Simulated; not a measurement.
CuPd: the change of pressure and energy less free atoms with volume scale

Results calculated with an electronic-structure code, not measured. Periodic Kohn-Sham DFT of a crystal at fixed atoms, scaled to volume_scale times the given cell; pressure positive in compression, energy less spherical unpolarised free atoms, largest_vzz the field gradient of largest size among the nuclei.

The cell before it is scaled or strained (space group Pm-3m, No. 221):
```
cell vectors (Å)
   2.9880     0.0000     0.0000
   0.0000     2.9880     0.0000
   0.0000     0.0000     2.9880
atoms (fractions of the cell vectors)
Cu  0.00000  0.00000  0.00000
Pd  0.50000  0.50000  0.50000
```

Settings of every row: method all-electron LAPW; functional PBE; relativity scalar; k mesh 14x14x14; filling fermi-dirac; smearing width 0.03 eV; basis error target 1 meV/atom; nucleus gaussian.

Atom start moment: 0 on all atoms.

```csv
row,volume scale,V (Å³/atom),pressure (GPa),energy less free atoms (eV/atom)
1,0.95,12.672,14.626,-3.8129
2,0.975,13.005,?,?
3,1,13.339,4.349,-3.8514
4,1.025,13.672,0.251,-3.8561
5,1.05,14.006,-3.269,-3.8528
```

Question: what pressure and energy less free atoms should row 2 give?

Worked fit of pressure. Take u = (V_r/V)^(2/3) − 1 with V_r = 13.506 Å³ an atom, which is twice the finite (Eulerian) strain; such expansions in the strain, on which the Birch-Murnaghan equation of state is built, carry the rest volume and the bulk modulus. The shown rows have u = 0.04341, 0.00833, -0.00811, -0.02394. Least squares give pressure = 2.2153 + 249.26 × u + 843.82 × u² GPa; a straight line predicts inner rows, each left out in turn, worse (root mean square 0.58 against 0.0034 GPa). The rows lie off it by 0.000, -0.001, 0.002, -0.001. The pressure vanishes at u = -0.0092, or V = 13.69 Å³ an atom, and there the bulk modulus at fixed shape and fractions is B = −V dP/dV = (2/3)(1 + u) dP/du = 154 GPa. The withheld row has u = 0.02552, so the fit gives 2.2153 + 249.26 × (0.02552) + 843.82 × (0.02552)² = 9.126 GPa.

The calculation gave 9.105 GPa. The fit lies 0.021 GPa (0.12 % of the column's range) above it; its largest miss of a shown row is 0.002 GPa.

Worked fit of energy less free atoms. Take u = (V_r/V)^(2/3) − 1 with V_r = 13.506 Å³ an atom, which is twice the finite (Eulerian) strain; such expansions in the strain, on which the Birch-Murnaghan equation of state is built, carry the rest volume and the bulk modulus. The shown rows have u = 0.04341, 0.00833, -0.00811, -0.02394. Least squares give energy less free atoms = −3.85484 + 0.2878 × u + 15.625 × u² eV/atom; a straight line predicts inner rows, each left out in turn, worse (root mean square 0.011 against 0.0001 eV/atom). All shown rows lie on it to the printed digit. Its lowest point lies at u = -0.0092, or V = 13.69 Å³ an atom, and the curvature there gives the bulk modulus at fixed shape and fractions, B = (4/9)(1 + u)² E″(u)/V = 160 GPa. The withheld row has u = 0.02552, so the fit gives −3.85484 + 0.2878 × (0.02552) + 15.625 × (0.02552)² = -3.8373 eV/atom.

The calculation gave -3.8375 eV/atom. The fit lies 0.0002 eV/atom (0.46 % of the column's range) above it; its largest miss of a shown row is 0.0000 eV/atom.

Cost: 5 timed runs behind this (inputs of 2 atoms) needed 17 to 25 s of wall time each (median 19 s), on one thread (processor not recorded). The program was a development build.
